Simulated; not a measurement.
Space group C2/m (No. 12). a = 4.823 Å, b = 2.785 Å, c = 5.110 Å, α = 90.00°, β = 108.23°, γ = 90.00°
```csv
atom,site,symmetry,x,y,z
Ni,2a,2/m,0.0000,0.0000,0.0000
O,4i,m,0.7304,0.0000,0.1922
```

Equation of state of this NiO2 structure (not necessarily the ground state), with shape and atoms relaxed at each volume where symmetry leaves them free. Computed with DFT PBEsol, scalar-relativistic, plane waves, PAW.

Plane waves to 420 eV, a k mesh through Γ of 12×12×6 on the computed 3-atom cell and Gaussian smearing (0.02 eV); no spin polarisation.

```tsv
V (Å³/atom)	E − E(largest V) (meV/atom)	P (GPa)	gap on mesh (eV)
10.213	1.12	0.76	0.95
10.539	0.12	0.30	1.00
10.865	-0.17	0.01	1.04
11.191	-0.14	-0.09	1.08
11.516	0.00	-0.10	1.11
```

Fit a third-order Birch–Murnaghan equation to E(V).

V0 = 10.95 Å³/atom, B0 = 4 GPa, B0' = 33.7. B0' is unusual or poorly fixed by this range.

The cell holds layers, and where no dispersion correction was added their binding is poorly described.

Cost: 5 runs of about 14 core-minutes in all, on Intel Xeon Processor @ 2.50GHz (Skylake/Cascade Lake) (shared hosts).